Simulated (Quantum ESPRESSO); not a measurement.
## AlIr under changes of volume

One of the cells (13.427 Å³/atom); the others are scaled copies at fixed shape and fractional positions:

```
Ir Al
1.0
     2.99455    0.00000    0.00000
     0.00000    2.99455    0.00000
     0.00000    0.00000    2.99455
Ir Al
1 1
Direct
  0.50000 0.50000 0.50000
  0.00000 0.00000 0.00000
```

The cell comes from a database or a generator and needn't be the stable form of this composition.

* Program: Quantum ESPRESSO 7.5
* Functional: r2SCAN
* Potentials or basis: SG15 PBE 1.2
* Cutoff: 1020 eV
* Density cutoff: 4082 eV
* k mesh: 7 × 7 × 7
* Occupations: fermi-dirac, width 0.05 eV
* Spin: no spin polarisation

```csv
volume (Å³/atom),energy over the lowest point (meV/atom),pressure (GPa)
12.621,41.95,17.8
12.890,?,?
13.158,4.18,5.2
13.427,0.00,-0.1
13.695,4.25,-4.9
13.964,16.05,-9.2
14.232,34.59,-13.0
```

**Question.** What does the run at 12.890 Å³/atom give?

**Answer.** Energy over the lowest point 17.81 meV/atom; pressure 11.1 GPa.

Worked out: A Birch-Murnaghan fit of order 3 (a polynomial in V^(-2/3)) to the other rows has its minimum at 13.42 Å³/atom with B0 = V·E''(V) = 252 GPa and B' = 4.5. It gives 17.76 meV/atom at 12.890 Å³/atom, against the run's 17.81, and -dE/dV = 11.1 GPa, against 11.1.

Energies are extrapolated to zero smearing.

Caveats: the potentials were made for another functional, which shifts forces and pressure.

Time and hardware: 7 timed runs behind this (r2SCAN single point; inputs of 2 atoms) took 2.6 to 2.9 min of wall time each (median 2.9 min), on one thread of Arm Neoverse V1. Launch command: `OMP_NUM_THREADS=1 pw.x -in pw.in > pw.out`. The hosts were shared, so the times are rough.
